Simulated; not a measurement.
## CsO₂: strain energy, fitted

CsO₂, I4/mmm, a = 4.323 Å, c = 7.175 Å. The structure is a COD entry; whether it is the stable form wasn't checked. The program: PBEsol, PAW, 420 eV, Γ-centred 8×8×6 mesh on 6 atoms, Gaussian smearing 0.10 eV; collinear spin, largest moment 0.3 μB. Series: equal strain along all axes, cell held, atoms relaxed; x is the strain in per cent. y is the free energy over the unstrained cell, V0 = 22.350 Å³/atom.

| x (%) | y (meV/atom) |
| --- | --- |
| -3.0 | 14.37 |
| -2.0 | ? |
| -1.0 | 1.45 |
| 0.0 | 0.00 |
| 1.0 | 1.32 |
| 2.0 | 5.09 |
| 3.0 | 10.91 |

Fit y = c2 x² + c3 x³ to the other rows, turn c2 into a modulus, and predict the missing energy.

Least squares on the rows shown. y = 1.404 x² − 0.06414 x³. In eV per unit strain² c2 is 14.04; the stiffness is B for this strain (E = 9/2 B V0 ε², shape held): 2 × 14.04 × 160.2 / (9 × 22.350) = 22 GPa. At x = -2.0 the fit asked for gives 6.13 meV/atom. The run gave 6.09 meV/atom, so the fit is 0.04 meV/atom too high, a small miss on the scale of the series.

Wall-clock times with 6 atoms in the input, where recorded: PBEsol single point, 51 s; PBEsol relaxation (6 runs), 1.7 to 2 min each. They ran on one thread of Arm Neoverse V1. The times give a sense of scale, and aren't a controlled comparison. The hosts were shared with other jobs. The program was a development build.
